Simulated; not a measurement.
Crystal: CdSnAs2.

```
CELL_PARAMETERS angstrom
-3.07305 3.07305 6.02116
3.07305 -3.07305 6.02116
3.07305 3.07305 -6.02116
ATOMIC_POSITIONS crystal
Sn 0.50000 0.50000 0.00000
Sn 0.25000 0.75000 0.50000
Cd 0.75000 0.25000 0.50000
Cd 0.00000 0.00000 0.00000
As 0.87500 0.37964 0.00464
As 0.12964 0.12500 0.50464
As 0.37500 0.87036 0.99536
As 0.62036 0.62500 0.49536
```

The cell is a database's computed one.

```yaml
Program: an electronic-structure code
Task: single point
Functional: PBEsol
Potentials_or_basis: built-in PAW
Cutoff: "420 eV (not typed: the program's choice for these potentials)"
k_mesh: 6 × 6 × 6
Occupations: fermi-dirac, width 0.05 eV
Spin: no spin polarisation
```

On this cell: pressure -0.8 GPa; largest force 0.153 eV/Å; band gap on the k mesh 0.12 eV, direct.

The same run follows on a disturbed copy (atoms moved at random, drawn with an rms of 0.05 Å):

```
Sn Cd As
1.0
    -3.07305    3.07305    6.02116
     3.07305   -3.07305    6.02116
     3.07305    3.07305   -6.02116
Sn Cd As
2 2 4
Direct
  0.50139 0.50029 0.00003
  0.25487 0.75318 0.50628
  0.74765 0.25724 0.49783
  0.00506 0.99961 0.00255
  0.87544 0.38123 0.00108
  0.13621 0.12997 0.51439
  0.37163 0.87546 0.99427
  0.62601 0.62263 0.48978
```

Problem. What changes?

Solution. The energy moves by +5.8 meV/atom; pressure -0.8 GPa; largest force 0.592 eV/Å; band gap on the k mesh 0.11 eV, direct.

Forces in eV/Å, atoms in the order of the input:
```
Sn   0.042 -0.115  0.425
Sn  -0.313 -0.100  0.158
Cd  -0.184  0.156 -0.116
Cd   0.218 -0.148 -0.089
As  -0.100  0.127 -0.038
As  -0.204 -0.438 -0.076
As  -0.008  0.430 -0.060
As   0.548  0.088 -0.204
```

Stress tensor (GPa, compression positive):
```
-0.85  0.34 -0.11
 0.34 -0.72 -0.19
-0.11 -0.19 -0.72
```

Caveats: spin-orbit coupling is left out, which moves the levels of the heavy elements; the PAW data sets come from PBE, with cores solved anew for the run's functional, which leaves a small shift of forces and pressure.

A k mesh can miss the band edges.

Run times: of two timed runs behind this (PBEsol single point; inputs of 8 atoms), the shorter took 10 s of wall time and the longer 28 s, on 4 threads of Intel Xeon Platinum 8488C (Sapphire Rapids). Launch command: `dft run input.yaml --threads 4 --pin off --max-ram 11264MiB --backend cpu --events-out ev --progress --plain --runs-dir out`. The hosts were shared, so the times are rough. The program was a development build.
